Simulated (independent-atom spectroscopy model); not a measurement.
**LiInP₂O₇: core-loss edges**

Material: LiInP₂O₇, density 3.382 g/cm³ (from a DFT-relaxed cell). Calculated core-loss signals from Born partial cross sections, each subshell integrated from its own tabulated edge; fine structure, white lines and giant resonances are missing. The tabulated P 2p energy lies about 5 eV above that of elemental phosphorus, near the values of phosphates. Listed are K, p, d and f edges from 35 to 3200 eV; where a pair is split by more than 0.35 of the window only the lower edge is given, and overlap of windows is ignored.

Conditions: 80 keV beam, collection semi-angle 50 mrad, window 50 eV.

| edge (eV) | assignment | relative intensity | cross section (b) |
| --- | --- | --- | --- |
| 55 | Li K | 70.6 | 105000 |
| 74 | In N2,3 | 39.1 | 58400 |
| 135 | P L2,3 | 100.0 | 74700 |
| 444 | In M4,5 | 5.6 | 8380 |
| 532 | O K | 8.4 | 1800 |
| 665 | In M3 | 0.67 | 1000 |
| 2146 | P K | 0.081 | 60.2 |

Problem. How do the shares of the listed intensity compare with the atomic fractions?

Solution. P: 44.6 % of the intensity, 18.2 % of the atoms; Li: 31.4 % of the intensity, 9.1 % of the atoms; In: 20.2 % of the intensity, 9.1 % of the atoms; O: 3.8 % of the intensity, 63.6 % of the atoms. Partial cross sections fall steeply with edge energy.
